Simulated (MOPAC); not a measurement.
## Li$_{3}$Sb: one setting at a time in MOPAC

Simulated with MOPAC 23.2.5. This is a test of settings. The cell began as a measured structure and was relaxed with r2SCAN in plane waves (unnamed code). All runs are without spin polarisation.

Space group Fm-3m (No. 225), cubic; a = 6.543 Å in the conventional setting, 17.51 Å³ an atom. Around Li lie 4 Li at 2.83 Å and 4 Sb at 2.83 Å; around Li lie 8 Li at 2.83 Å and 6 Sb at 3.27 Å; around Sb lie 14 Li at 2.83–3.27 Å.

The base run uses PM7 on a cluster of 128 atoms.

```
PM7 1SCF GRADIENTS AUX(PRECISION=6) THREADS=1
crystal as a cluster of 2x2x2 conventional cells

Li 8.178658 1 1.635732 1 1.635732 1
Li 11.450122 1 4.907195 1 4.907195 1
Li 9.814390 1 3.271463 1 3.271463 1
Sb 6.542927 1 0.000000 1 0.000000 1
Li 11.450122 1 4.907195 1 1.635732 1
Li 1.635732 1 8.178658 1 4.907195 1
Li 0.000000 1 6.542927 1 3.271463 1
Sb 9.814390 1 3.271463 1 0.000000 1
Li 11.450122 1 1.635732 1 4.907195 1
Li 1.635732 1 4.907195 1 8.178658 1
Li 0.000000 1 3.271463 1 6.542927 1
Sb 9.814390 1 0.000000 1 3.271463 1
Li 1.635732 1 1.635732 1 1.635732 1
Li 4.907195 1 4.907195 1 4.907195 1
Li 3.271463 1 3.271463 1 3.271463 1
Sb 0.000000 1 0.000000 1 0.000000 1
Li 4.907195 1 4.907195 1 1.635732 1
Li 8.178658 1 8.178658 1 4.907195 1
Li 6.542927 1 6.542927 1 3.271463 1
Sb 3.271463 1 3.271463 1 0.000000 1
Li 8.178658 1 8.178658 1 1.635732 1
Li 11.450122 1 11.450122 1 4.907195 1
Li 9.814390 1 9.814390 1 3.271463 1
[... 91 lines left out ...]
Li 3.271463 1 6.542927 1 0.000000 1
Sb 0.000000 1 3.271463 1 9.814390 1
Li 4.907195 1 8.178658 1 11.450122 1
Li 8.178658 1 11.450122 1 1.635732 1
Li 6.542927 1 9.814390 1 0.000000 1
Sb 3.271463 1 6.542927 1 9.814390 1
Li 8.178658 1 11.450122 1 11.450122 1
Li 11.450122 1 1.635732 1 1.635732 1
Li 9.814390 1 0.000000 1 0.000000 1
Sb 6.542927 1 9.814390 1 9.814390 1
Li 1.635732 1 11.450122 1 11.450122 1
Li 4.907195 1 1.635732 1 1.635732 1
Li 3.271463 1 0.000000 1 0.000000 1
Sb 0.000000 1 9.814390 1 9.814390 1
Tv 13.085853 1 0.000000 1 0.000000 1
Tv 0.000000 1 13.085853 1 0.000000 1
Tv 0.000000 1 0.000000 1 13.085853 1
```

Command: `mopac run.mop`. It took 8.1 s on 1 thread of Arm Neoverse V2, on a shared host, peak memory 0.094 GiB.

It converged with a gap of 3.99 eV. MOPAC's gap is a Hartree-Fock orbital gap, usually far wider than a measured one, and its energy is the heat of formation.

Each further run moved one setting: method (Hamiltonian); CUTOFP (reach of the lattice sums in Å); SCFCRT (SCF criterion); cluster (size of the cluster in conventional cells). Changes are from the base run, which isn't itself converged in every setting; energies of another Hamiltonian, functional, basis or charge aren't compared.

| setting | how it ended | gap change (eV) | energy change (meV/atom) | time (s) |
| --- | --- | --- | --- | --- |
| method = PM3 | converged | 1.51 | – | 11 |
| CUTOFP = 40 | converged | 0.09 | -30.5 | 9.8 |
| method = PM6-ORG | refused | – | – | 0.05 |
| method = RM1 | refused | – | – | 0.05 |
| SCFCRT = 1e-2 (poor on purpose) | converged | 0.00 | 0.0 | 8.2 |
| cluster = 1x1x1 (poor on purpose) | refused | – | – | 0.05 |

With method = PM6-ORG nothing was computed: the Hamiltonian has no parameters for an element here. With method = RM1 nothing was computed: the Hamiltonian has no parameters for an element here. SCFCRT = 1e-2 changes nothing that matters here. With cluster = 1x1x1 nothing was computed: the program refuses so small a cluster.

The end of the log, shortened, for method = PM6-ORG:

```
    T3 =     0.0000000      0.0000000     13.0858530
          CARTESIAN COORDINATES
    NO.       ATOM           X           Y           Z
          DATA ARE NOT AVAILABLE FOR ELEMENT NO.  3
          DATA ARE NOT AVAILABLE FOR ELEMENT NO. 51
          Parameters for some elements are missing
           Empirical Formula: Li96 Sb32  =   128 atoms
 *     Error and normal termination messages reported in this calculation     *
 * Parameters for some elements are missing                                   *
 * JOB ENDED NORMALLY                                                         *
 TOTAL JOB TIME:             0.01 SECONDS
 == MOPAC DONE ==
```

No spin-orbit coupling is included; it can move band edges with weight on the heavy atoms by tenths of an eV.
